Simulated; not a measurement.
CdTe, DFT, PBE, all-electron LAPW, scalar-relativistic, run on 1 thread of Arm Neoverse V1 on a shared host.

The cell is the one relaxed in the Materials Project (mp-12779), not relaxed further here; entries there can be hypothetical. The listed cell was then made from it by scaling, straining or moving an atom.

Command: `dft run input.yaml --threads 1 --pin off --max-ram 4096MiB --backend cpu --events-out ev --progress --plain --runs-dir out`

```yaml
crystal:
  lattice:
    - [4.4942691396, 0.0, 0.0]
    - [-2.2471345698, 3.8921512463, 0.0]
    - [0.0, 0.0, 7.60243218]
  atoms:
    - { symbol: Cd, position: [0.3333333333, 0.6666666667, 0.00036456] }
    - { symbol: Cd, position: [0.6666666667, 0.3333333333, 0.50036456] }
    - { symbol: Te, position: [0.3333333333, 0.6666666667, 0.37463544] }
    - { symbol: Te, position: [0.6666666667, 0.3333333333, 0.87463544] }
kpoints:
  mp_grid: { grid: [8, 8, 4] }
  band_path:
    path:
      - [0.0, 0.0, 0.0]
      - [0.5, 0.0, 0.0]
      - [0.3333333333, 0.3333333333, 0.0]
      - [0.0, 0.0, 0.0]
      - [0.0, 0.0, 0.5]
      - [0.5, 0.0, 0.5]
      - [0.3333333333, 0.3333333333, 0.5]
      - [0.0, 0.0, 0.5]
      - [0.5, 0.0, 0.5]
    npoints: 5
scf:
  occupations: { method: fermi_dirac, width: 0.01 }
hamiltonian:
  xc: pbe
  pseudopotentials: { kind: all_electron, lapw: { basis_error: 0.0005 } }
output:
  forces: true
  stress: true
  eigenvalues: true
```

Problem. How large is the problem that the program sets up?

Solution. 30 irreducible k-points, 1449 plane waves at Γ, 53 bands.

Problem. About how long does it take, and how much memory does it use?

Solution. 2.4 min of wall time for 9 SCF iterations, with a peak of 0.58 GiB. Times on shared machines scatter by tens of per cent.
